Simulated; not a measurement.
Space group Pm-3m (No. 221). a = 3.867 Å, b = 3.867 Å, c = 3.867 Å, α = 90.00°, β = 90.00°, γ = 90.00°
| atom | site | symmetry | x | y | z |
| --- | --- | --- | --- | --- | --- |
| Ti | 1a | m-3m | 0.0000 | 0.0000 | 0.0000 |
| Pd | 3c | 4/mm.m | 0.0000 | 0.5000 | 0.5000 |

Equation of state of this TiPd3 structure (not necessarily the ground state), with shape and atoms relaxed at each volume where symmetry leaves them free. It has no gap at any of these volumes. Method: DFT PBEsol, scalar-relativistic, plane waves, PAW.

Plane waves to 420 eV, a k mesh through Γ of 12×12×12 on the computed 4-atom cell and Gaussian smearing (0.10 eV); no spin polarisation.

```tsv
V (Å³/atom)	E − E(largest V) (meV/atom)	P (GPa)
13.592	7.98	15.01
14.025	-21.21	6.83
14.459	-30.13	0.00
14.893	-22.13	-5.71
15.327	0.00	-10.46
```

Q: Fit a third-order Birch–Murnaghan equation to E(V).

A: V0 = 14.46 Å³/atom, B0 = 208 GPa, B0' = 5.0.

Cost: 5 runs of about 1.1 core-minutes in all, on Arm Neoverse V2 (shared hosts).